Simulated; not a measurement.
# The polar optical mode of CsI at 12 GPa, worked through

All numbers below come from DFT LDA, scalar-relativistic, plane waves, PAW. Plane waves to 420 eV; Γ-centred k mesh 6×6×6; fixed occupations. No spin polarisation. Phonons by linear response, acoustic sum rule imposed.

The cell, relaxed at 12 GPa:
```xyz
2
Lattice="0.0000 3.3121 3.3121 3.3121 0.0000 3.3121 3.3121 3.3121 0.0000" Properties=species:S:1:pos:R:3 pbc="T T T"
Cs    0.0000    0.0000    0.0000
I     3.3121    3.3121    3.3121
```

Spin–orbit coupling is left out, which matters for heavy elements. Other phases may be more stable at this pressure.

Linear response gives ν_TO = 136.3 cm⁻¹, Born charges ±1.202 e (positive on Cs) and ε∞ = 4.019. The primitive cell holds 72.666 Å³, and the masses are 132.905 and 126.904 amu.

Q: Find ν_LO and the static dielectric constant.

A: The long-wave field adds a restoring force: ω_LO² − ω_TO² = Z*²e²/(ε_vac ε∞ μV). In these units ν_LO² − ν_TO² = 4.92064×10⁷ Z*²/(μ V ε∞) cm⁻², with μ = m₁m₂/(m₁ + m₂) = 64.918 amu: 3752 cm⁻². So ν_LO = √(136.3² + 3752) = 149.4 cm⁻¹, and the run gives 149.4. Lyddane–Sachs–Teller then gives ε0 = ε∞ (ν_LO/ν_TO)² = 4.83, against 4.83 in the run (it forms both from the same three quantities, so the match checks the arithmetic only). Between ν_TO and ν_LO the dielectric function is negative and an undamped crystal reflects fully: a reststrahlen band from 66.9 to 73.4 μm.

Q: What do the Clausius–Mossotti polarisability and the Szigeti charge come to?

A: With the Lorentz local field, α = (3V/4π)(ε∞ − 1)/(ε∞ + 2) = 8.70 Å³ for the pair, and e_S = 3Z*/(ε∞ + 2) = 0.60 e. The Born charge includes the electrons' response to the dipole's own local field, and e_S takes that enhancement out. The Lorentz field assumes point-like polarisable ions, a poor picture once ε∞ is this large, since the electron clouds then overlap or are shared, so both numbers are formal here.

Q: How strongly does a slow electron couple to the LO mode?

A: For one isotropic parabolic band, Fröhlich's constant is α_F = (1/ε∞ − 1/ε0) √(m* Ry/ħω_LO), with Ry = 13.606 eV, ħω_LO = 18.5 meV and m* in free-electron masses: α_F = 0.0418 × 27.10 × √m* = 1.13 √m*. The band mass isn't part of this run; for m* = 0.1, 0.3 and 1 it gives 0.36, 0.62, 1.13. In weak coupling the polaron lies α_F ħω_LO below the band edge (12 meV at m* = 0.3) with a mass m*(1 + α_F/6); past α_F of about 5 or 6 that expansion fails. A semilocal functional's ε∞ tends to be too large, which taken alone lowers α_F.

This rock-salt form isn't the usual stable structure of the compound at low pressure.

Time and hardware: the LDA phonon run behind this took 45 s of wall time on one thread (processor not recorded). The program was a development build.
